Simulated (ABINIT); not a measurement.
# Li2S (Fm-3m) in ABINIT: further runs

The runs below take Li2S through single point, with r2SCAN, PBE.

All numbers are computed with ABINIT 10.8.3 (patched build); they aren't measurements. Logs are shortened: lines on timing, memory, paths and dates and some standing lists are left out, and cuts for length are marked. The log counts tension as positive stress, the text compression.

**1. Starting point**

It takes space group Fm-3m (No. 225, cubic). The conventional cell has a = 5.689 Å, b = 5.689 Å, c = 5.689 Å, α = 90.00°, β = 90.00°, γ = 90.00°. S (site symmetry m-3m) has 8 Li at 2.46 Å as nearest neighbours. Around Li (site symmetry -43m) lie 4 S at 2.46 Å.

**2. Single point, r2SCAN**

run.abi reads:

```
# Pseudopotentials
pp_dirpath "./"
pseudos "S.GGA_PBE-JTH.xml, Li.GGA_PBE-JTH.xml"

# Structure
acell 4.0227304782 4.0227304782 4.0227304782 Angstrom
rprim
     0.0000000000     0.7071067812     0.7071067812
     0.7071067812     0.0000000000     0.7071067812
     0.7071067812     0.7071067812     0.0000000000
ntypat 2
znucl 16 3
natom 3
typat 1 2 2
xred
     0.0000000000     0.0000000000     0.0000000000
     0.7500000000     0.7500000000     0.7500000000
     0.2500000000     0.2500000000     0.2500000000

# Plane-wave basis
ecut 24.0
pawecutdg 46.0

# k points
kptopt 1
ngkpt 6 6 6
nshiftk 1
shiftk 0.0 0.0 0.0

# Exchange and correlation
ixc -497498
usekden 1
pawxcdev 0

# Bands and occupations
nband 10
occopt 3
tsmear 0.05 eV

# SCF cycle
nstep 100
tolvrs 1.0e-7

# Output
iomode 3
prtwf 0
prtden 0
prteig 0
prtebands 0
enunit 1
```

Potentials or basis: JTH PAW PBE v2.0.

The run is started by

```sh
> abinit run.abi > log 2>&1
```

run.abo:

```text
.Version 10.8.3 of ABINIT
 Symmetries : space group Fm -3 m (#225); Bravais cF (face-center cubic)
================================================================================
 Values of the parameters that define the memory need of the present run
     intxc =       0    ionmov =       0      iscf =      17    lmnmax =       9
     lnmax =       5     mgfft =      36  mpssoang =       2    mqgrid =    3001
     natom =       3  nloc_mem =       2    nspden =       1   nspinor =       1
    nsppol =       1      nsym =      48    n1xccc =       1    ntypat =       2
    occopt =       3   xclevel =       2
       mpw =        1760          nfft =       46656          nkpt =          16
 PAW method is used; the additional fine FFT grid is defined by:
   mgfftf=        48    nfftf =    110592
================================================================================
================================================================================

--------------------------------------------------------------------------------
------------- Echo of variables that govern the present computation ------------
--------------------------------------------------------------------------------
 -outvars: echo values of preprocessed input variables --------
            acell      7.6018588821E+00  7.6018588821E+00  7.6018588821E+00 Bohr
              amu      3.20660000E+01  6.94100000E+00
             ecut      2.40000000E+01 Hartree
           enunit           1
              ixc     -497498
         kptrlatt        6    0    0      0    6    0      0    0    6
          kptrlen      4.56111533E+01
            natom           3
            nband          10
            ngfft          36      36      36
          ngfftdg          48      48      48
             nkpt          16
            nstep         100
             nsym          48
           ntypat           2
           occopt           3
        pawecutdg      4.60000000E+01 Hartree
         pawxcdev           0
           prtden           0
        prtebands           0
           prteig           0
          prtkden           1
            prtwf           0
            rprim      0.0000000000E+00  7.0710678120E-01  7.0710678120E-01
                       7.0710678120E-01  0.0000000000E+00  7.0710678120E-01
                       7.0710678120E-01  7.0710678120E-01  0.0000000000E+00
          spgroup         225
           tolvrs      1.00000000E-07
           tsmear      1.83746611E-03 Hartree
            typat      1  2  2
          usekden           1
           useylm           1
           xangst      0.0000000000E+00  0.0000000000E+00  0.0000000000E+00
                       4.2667500001E+00  4.2667500001E+00  4.2667500001E+00
                       1.4222500000E+00  1.4222500000E+00  1.4222500000E+00
            xcart      0.0000000000E+00  0.0000000000E+00  0.0000000000E+00
                       8.0629889479E+00  8.0629889479E+00  8.0629889479E+00
                       2.6876629826E+00  2.6876629826E+00  2.6876629826E+00
             xred      0.0000000000E+00  0.0000000000E+00  0.0000000000E+00
                       7.5000000000E-01  7.5000000000E-01  7.5000000000E-01
                       2.5000000000E-01  2.5000000000E-01  2.5000000000E-01
            znucl       16.00000    3.00000

================================================================================

 chkinp: Checking input parameters for consistency.

================================================================================
== DATASET  1 ==================================================================

--- !DatasetInfo
iteration_state: {dtset: 1, }
dimensions: {natom: 3, nkpt: 16, mband: 10, nsppol: 1, nspinor: 1, nspden: 1, mpw: 1760, }
cutoff_energies: {ecut:  24.0, pawecutdg:  46.0, }
electrons: {nelect:   1.20000000E+01, charge:   0.00000000E+00, occopt:   3.00000000E+00, tsmear:   1.83746611E-03, }
meta: {optdriver: 0, ionmov: 0, optcell: 0, iscf: 17, paral_kgb: 0, }
...

 Real(R)+Recip(G) space primitive vectors, cartesian coordinates (Bohr,Bohr^-1):
 R(1)=  0.0000000  5.3753260  5.3753260  G(1)= -0.0930176  0.0930176  0.0930176
 R(2)=  5.3753260  0.0000000  5.3753260  G(2)=  0.0930176 -0.0930176  0.0930176
 R(3)=  5.3753260  5.3753260  0.0000000  G(3)=  0.0930176  0.0930176 -0.0930176
 Unit cell volume ucvol=  3.1063073E+02 bohr^3
 Angles (23,13,12)=  6.00000000E+01  6.00000000E+01  6.00000000E+01 degrees

 Coarse grid specifications (used for wave-functions):

 getcut: wavevector=  0.0000  0.0000  0.0000  ngfft=  36  36  36
         ecut(hartree)=     24.000   => boxcut(ratio)=   2.14740

 Fine grid specifications (used for densities):

 getcut: wavevector=  0.0000  0.0000  0.0000  ngfft=  48  48  48
         ecut(hartree)=     46.000   => boxcut(ratio)=   2.06813

--- Pseudopotential description ------------------------------------------------
[... 59 lines left out ...]
- [  5.3753260,   0.0000000,   5.3753260, ]
- [  5.3753260,   5.3753260,   0.0000000, ]
lattice_lengths: [   7.60186,    7.60186,    7.60186, ]
lattice_angles: [ 60.000,  60.000,  60.000, ] # degrees, (23, 13, 12)
lattice_volume:   3.1063073E+02
convergence: {deltae:  7.060E-10, res2:  1.014E-08, residm:  2.484E-05, diffor: null, }
etotal    :  -2.33198044E+01
entropy   :   0.00000000E+00
fermie    :   1.15937576E-01
cartesian_stress_tensor: # hartree/bohr^3
- [  2.57153208E-06,   0.00000000E+00,   0.00000000E+00, ]
- [  0.00000000E+00,   2.57153208E-06,   0.00000000E+00, ]
- [  0.00000000E+00,   0.00000000E+00,   2.57153208E-06, ]
pressure_GPa:  -7.5657E-02
xred      :
- [  0.0000E+00,   0.0000E+00,   0.0000E+00,  S]
- [  7.5000E-01,   7.5000E-01,   7.5000E-01, Li]
- [  2.5000E-01,   2.5000E-01,   2.5000E-01, Li]
cartesian_forces: # hartree/bohr
- [ -0.00000000E+00,  -0.00000000E+00,  -0.00000000E+00, ]
- [ -0.00000000E+00,  -0.00000000E+00,  -0.00000000E+00, ]
- [ -0.00000000E+00,  -0.00000000E+00,  -0.00000000E+00, ]
force_length_stats: {min:   0.00000000E+00, max:   0.00000000E+00, mean:   0.00000000E+00, }
...

 Integrated electronic density in atomic spheres:
 ------------------------------------------------
 Atom  Sphere_radius  Integrated_density
    1        1.90380          3.59428965
    2        1.60265          2.07115861
    3        1.60265          2.07115861

================================================================================

 ----iterations are completed or convergence reached----

 Mean square residual over all n,k,spin=   30.912E-08; max=  24.842E-06
 reduced coordinates (array xred) for    3 atoms
       0.000000000000      0.000000000000      0.000000000000
       0.750000000000      0.750000000000      0.750000000000
       0.250000000000      0.250000000000      0.250000000000
 rms dE/dt=  0.0000E+00; max dE/dt=  0.0000E+00; dE/dt below (all hartree)
    1       0.000000000000      0.000000000000      0.000000000000
    2       0.000000000000      0.000000000000      0.000000000000
    3       0.000000000000      0.000000000000      0.000000000000

 cartesian coordinates (angstrom) at end:
    1      0.00000000000000     0.00000000000000     0.00000000000000
    2      4.26675000011271     4.26675000011271     4.26675000011271
    3      1.42225000003757     1.42225000003757     1.42225000003757

 cartesian forces (hartree/bohr) at end:
    1     -0.00000000000000    -0.00000000000000    -0.00000000000000
    2     -0.00000000000000    -0.00000000000000    -0.00000000000000
    3     -0.00000000000000    -0.00000000000000    -0.00000000000000
 frms,max,avg= 0.0000000E+00 0.0000000E+00   0.000E+00  0.000E+00  0.000E+00 h/b

 cartesian forces (eV/Angstrom) at end:
    1     -0.00000000000000    -0.00000000000000    -0.00000000000000
    2     -0.00000000000000    -0.00000000000000    -0.00000000000000
    3     -0.00000000000000    -0.00000000000000    -0.00000000000000
 frms,max,avg= 0.0000000E+00 0.0000000E+00   0.000E+00  0.000E+00  0.000E+00 e/A
 length scales=  7.601858882140  7.601858882140  7.601858882140 bohr
              =  4.022730478200  4.022730478200  4.022730478200 angstroms
 Fermi (or HOMO) energy (eV) =   3.15482   Average Vxc (eV)=  -8.79045
 Eigenvalues (   eV  ) for nkpt=  16  k points:
 kpt#   1, nband= 10, wtk=  0.00463, kpt=  0.0000  0.0000  0.0000 (reduced coord)
 -44.62101  -44.57922  -10.66353    0.85323    0.85323    0.85323    5.80465    7.77605
   7.77605    7.77605
 prteigrs : prtvol=0 or 1, do not print more k-points.

--- !EnergyTerms
iteration_state     : {dtset: 1, }
comment             : Components of total free energy in Hartree
kinetic             :  7.63666089552621E+00
hartree             :  4.21089542039999E+00
xc                  : -4.87992742528323E+00
Ewald energy        : -1.51124385697643E+01
psp_core            :  5.67145656885797E-01
local_psp           : -1.16079573827308E+01
PAW spherical_terms : -4.13418323777572E+00
internal            : -2.33198046427421E+01
'-kT*entropy'       :  9.39953108989036E-16
total_energy        : -2.33198046427421E+01
total_energy_eV     : -6.34564211314477E+02
...

--- !EnergyTermsDC
iteration_state     : {dtset: 1, }
comment             : '"Double-counting" decomposition of free energy'
band_energy         : -7.42270267306561E+00
Ewald energy        : -1.51124385697643E+01
psp_core            :  5.67145656885797E-01
xc_dc               : -3.40034004094751E+00
PAW spherical_terms :  2.04853121042503E+00
internal            : -2.33198044164666E+01
'-kT*entropy'       :  9.39953108989036E-16
total_energy_dc     : -2.33198044164666E+01
total_energy_dc_eV  : -6.34564205157207E+02
...

--- !EnergyTermsWithPAWCore
iteration_state     : {dtset: 1, }
comment             : 'Components of total free energy, including PAW core contributions'
Total energy        : -4.14576823016644E+02
Total energy DC     : -4.14576822790369E+02
Total energy (eV)   : -1.12812100597376E+04
Total energy DC (eV): -1.12812100535803E+04
...

 Cartesian components of stress tensor (hartree/bohr^3)
  sigma(1 1)=  2.57153208E-06  sigma(3 2)=  0.00000000E+00
  sigma(2 2)=  2.57153208E-06  sigma(3 1)=  0.00000000E+00
  sigma(3 3)=  2.57153208E-06  sigma(2 1)=  0.00000000E+00

-Cartesian components of stress tensor (GPa)         [Pressure= -7.5657E-02 GPa]
- sigma(1 1)=  7.56570857E-02  sigma(3 2)=  0.00000000E+00
- sigma(2 2)=  7.56570857E-02  sigma(3 1)=  0.00000000E+00
- sigma(3 3)=  7.56570857E-02  sigma(2 1)=  0.00000000E+00

== END DATASET(S) ==============================================================
================================================================================

 -outvars: echo values of variables after computation  --------
            acell      7.6018588821E+00  7.6018588821E+00  7.6018588821E+00 Bohr
           etotal     -2.3319804416E+01
            fcart     -0.0000000000E+00 -0.0000000000E+00 -0.0000000000E+00
                      -0.0000000000E+00 -0.0000000000E+00 -0.0000000000E+00
                      -0.0000000000E+00 -0.0000000000E+00 -0.0000000000E+00
            rprim      0.0000000000E+00  7.0710678120E-01  7.0710678120E-01
                       7.0710678120E-01  0.0000000000E+00  7.0710678120E-01
                       7.0710678120E-01  7.0710678120E-01  0.0000000000E+00
           strten      2.5715320755E-06  2.5715320755E-06  2.5715320755E-06
                       0.0000000000E+00  0.0000000000E+00  0.0000000000E+00
           xangst      0.0000000000E+00  0.0000000000E+00  0.0000000000E+00
                       4.2667500001E+00  4.2667500001E+00  4.2667500001E+00
                       1.4222500000E+00  1.4222500000E+00  1.4222500000E+00
             xred      0.0000000000E+00  0.0000000000E+00  0.0000000000E+00
                       7.5000000000E-01  7.5000000000E-01  7.5000000000E-01
                       2.5000000000E-01  2.5000000000E-01  2.5000000000E-01
 Calculation completed.
```

It took 34 s on 1 thread of Arm Neoverse V2, shared host; peak memory 0.14 GiB.

Results:

- Free energy: -634.5642 eV
- Pressure: -0.1 GPa
- Band gap on the k mesh: 3.88 eV, indirect (least direct gap 4.95 eV)
- Valence electrons inside the program's atomic spheres: S 3.59; Li 2.07

Levels at points of the mesh, in eV from the valence-band top:
```
           k point  band 3  band 4  band 5  band 6  band 7  band 8  band 9  band 10
(0.00, 0.00, 0.00)  -11.52    0.00    0.00    0.00    4.95    6.92    6.92     6.92
(0.50, 0.00, 0.00)  -11.06   -2.93   -0.51   -0.51    6.84    7.21    7.21     9.14
(0.50, 0.50, 0.00)  -10.92   -2.22   -1.43   -1.43    3.88    7.74   12.17    12.17
```

Caveat: totals of a meta-GGA on PAW files have another zero than those of a GGA; the PAW data sets were made with another functional, which shifts forces and pressure a little.

**3. Single point, PBE**

run.abi reads:

```
# Pseudopotentials
pp_dirpath "./"
pseudos "S.GGA_PBE-JTH.xml, Li.GGA_PBE-JTH.xml"

# Structure
acell 3*1.0 Angstrom
rprim
     0.0000000000     2.8445000000     2.8445000000
     2.8445000000     0.0000000000     2.8445000000
     2.8445000000     2.8445000000     0.0000000000
ntypat 2
znucl 16 3
natom 3
typat 1 2 2
xred
     0.0000000000     0.0000000000     0.0000000000
     0.7500000000     0.7500000000     0.7500000000
     0.2500000000     0.2500000000     0.2500000000

# Plane-wave basis
ecut 544.227725 eV
pawecutdg 40.0

# k points
kptopt 1
ngkpt 6 6 6
nshiftk 1
shiftk 0.0 0.0 0.0

# Exchange and correlation
ixc 11

# Bands and occupations
nband 10
occopt 3
tsmear 0.05 eV

# SCF cycle
nstep 100
tolvrs 1.0e-9

# Output
iomode 3
prtwf 0
prtden 0
prteig 0
prtebands 0
enunit 1
prtvol 2
```

Potentials or basis: JTH PAW PBE v2.0.

The run is started by

```sh
> abinit run.abi > log 2>&1
```

run.abo:

```text
.Version 10.8.3 of ABINIT
 Symmetries : space group Fm -3 m (#225); Bravais cF (face-center cubic)
================================================================================
 Values of the parameters that define the memory need of the present run
     intxc =       0    ionmov =       0      iscf =      17    lmnmax =       9
     lnmax =       5     mgfft =      32  mpssoang =       2    mqgrid =    3001
     natom =       3  nloc_mem =       2    nspden =       1   nspinor =       1
    nsppol =       1      nsym =      48    n1xccc =       1    ntypat =       2
    occopt =       3   xclevel =       2
       mpw =        1341          nfft =       32768          nkpt =          16
 PAW method is used; the additional fine FFT grid is defined by:
   mgfftf=        45    nfftf =     91125
================================================================================
================================================================================

--------------------------------------------------------------------------------
------------- Echo of variables that govern the present computation ------------
--------------------------------------------------------------------------------
 -outvars: echo values of preprocessed input variables --------
            acell      1.8897261259E+00  1.8897261259E+00  1.8897261259E+00 Bohr
              amu      3.20660000E+01  6.94100000E+00
             ecut      2.00000000E+01 Hartree
           enunit           1
              ixc          11
         kptrlatt        6    0    0      0    6    0      0    0    6
          kptrlen      4.56111533E+01
[... 323 lines left out ...]
iteration_state     : {dtset: 1, }
comment             : 'Components of total free energy, including PAW core contributions'
Total energy        : -4.14387839003325E+02
Total energy DC     : -4.14387829130152E+02
Total energy (eV)   : -1.12760675427569E+04
Total energy DC (eV): -1.12760672740941E+04
...

 Cartesian components of stress tensor (hartree/bohr^3)
  sigma(1 1)= -6.41420854E-07  sigma(3 2)=  0.00000000E+00
  sigma(2 2)= -6.41420854E-07  sigma(3 1)=  0.00000000E+00
  sigma(3 3)= -6.41420854E-07  sigma(2 1)=  0.00000000E+00

-Cartesian components of stress tensor (GPa)         [Pressure=  1.8871E-02 GPa]
- sigma(1 1)= -1.88712530E-02  sigma(3 2)=  0.00000000E+00
- sigma(2 2)= -1.88712530E-02  sigma(3 1)=  0.00000000E+00
- sigma(3 3)= -1.88712530E-02  sigma(2 1)=  0.00000000E+00

== END DATASET(S) ==============================================================
================================================================================

 -outvars: echo values of variables after computation  --------
            acell      1.8897261259E+00  1.8897261259E+00  1.8897261259E+00 Bohr
           etotal     -2.5515174477E+01
            fcart     -1.1688293686E-28  1.6697562409E-29  5.0092687227E-29
                       1.5862684289E-28 -8.3487812045E-30 -7.5139030841E-29
                      -4.1743906023E-29 -8.3487812045E-30  2.5046343614E-29
            rprim      0.0000000000E+00  2.8445000000E+00  2.8445000000E+00
                       2.8445000000E+00  0.0000000000E+00  2.8445000000E+00
                       2.8445000000E+00  2.8445000000E+00  0.0000000000E+00
           strten     -6.4142085389E-07 -6.4142085389E-07 -6.4142085389E-07
                       0.0000000000E+00  0.0000000000E+00  0.0000000000E+00
           xangst      0.0000000000E+00  0.0000000000E+00  0.0000000000E+00
                       4.2667500000E+00  4.2667500000E+00  4.2667500000E+00
                       1.4222500000E+00  1.4222500000E+00  1.4222500000E+00
             xred      0.0000000000E+00  0.0000000000E+00  0.0000000000E+00
                       7.5000000000E-01  7.5000000000E-01  7.5000000000E-01
                       2.5000000000E-01  2.5000000000E-01  2.5000000000E-01
 Calculation completed.
```

Wall time 7.4 s (1 thread of Arm Neoverse V2, shared host); peak memory 0.11 GiB.

Results:

```yaml
Free_energy: -694.3033 eV
Pressure: 0.0 GPa
Band_gap_on_the_k_mesh: 3.38 eV, indirect (least direct gap 4.28 eV)
Valence_electrons_inside_the_program's_atomic_spheres: S 3.64; Li 2.08
```

**4. Single point, r2SCAN**

run.abi reads:

```
# Pseudopotentials
pp_dirpath "./"
pseudos "S.GGA_PBE-JTH.xml, Li.GGA_PBE-JTH.xml"

# Structure
acell 7.6018588769 7.6018588769 7.6018588769
rprim
     0.0000000000     0.7071067812     0.7071067812
     0.7071067812     0.0000000000     0.7071067812
     0.7071067812     0.7071067812     0.0000000000
ntypat 2
znucl 16 3
natom 3
typat 1 2 2
xred
     0.0000000000     0.0000000000     0.0000000000
     0.7500000000     0.7500000000     0.7500000000
     0.2500000000     0.2500000000     0.2500000000

# Plane-wave basis
ecut 24.0
pawecutdg 46.0

# k points
kptopt 1
ngkpt 10 10 10
nshiftk 1
shiftk 0.0 0.0 0.0

# Exchange and correlation
ixc -497498
usekden 1
pawxcdev 0

# Bands and occupations
nband 10
occopt 3
tsmear 0.00183747

# SCF cycle
nstep 100
tolvrs 1.0e-7

# Output
iomode 3
prtwf 0
prteig 0
prtebands 0
enunit 2
prtden 1
prtvha 1
prtvclmb 1
prtpot 1
```

The run is started by

```sh
> abinit run.abi > log 2>&1
```

Run time: 80 s. Hardware: 1 thread of Arm Neoverse V2, shared host; peak memory 0.16 GiB.

The run converged. Its results:

```yaml
Free_energy: -634.5645 eV
Pressure: -0.1 GPa
Band_gap_on_the_k_mesh: 3.88 eV, indirect (least direct gap 4.95 eV)
Valence_electrons_inside_the_program's_atomic_spheres: S 3.59; Li 2.07
```

Levels at points of the mesh, in eV from the valence-band top:
```csv
k point,band 4,band 5,band 6,band 7,band 8,band 9
"(0.00, 0.00, 0.00)",0.00,0.00,0.00,4.95,6.92,6.92
"(0.50, 0.00, 0.00)",-2.93,-0.51,-0.51,6.84,7.21,7.21
"(0.50, 0.50, 0.00)",-2.22,-1.43,-1.43,3.88,7.74,12.17
```

Caveat: totals of a meta-GGA on PAW files have another zero than those of a GGA; the PAW data sets were made with another functional, which shifts forces and pressure a little.

**5. Overview**

```csv
level,k mesh,cutoff (eV),fine-grid cutoff,gap on the mesh (eV),pressure (GPa)
r2SCAN,6 × 6 × 6,653,1251.72 eV,3.88,-0.1
PBE,6 × 6 × 6,544,1088.46 eV,3.38,0.0
r2SCAN,10 × 10 × 10,653,1251.72 eV,3.88,-0.1
```

Alike in all rows: task single point; potentials or basis JTH PAW PBE v2.0; no spin polarisation; cell as given; smearing fermi-dirac 0.05 eV.

On the cell as given the gap runs from 3.38 eV (PBE) to 3.88 eV (r2SCAN); the meshes differ, which moves gaps too.

Caveats: totals of a meta-GGA on PAW files have another zero than those of a GGA (some runs); the PAW data sets were made with another functional, which shifts forces and pressure a little (some runs).

Total energies depend on the potentials used, so only differences within one code and one set of settings carry meaning.
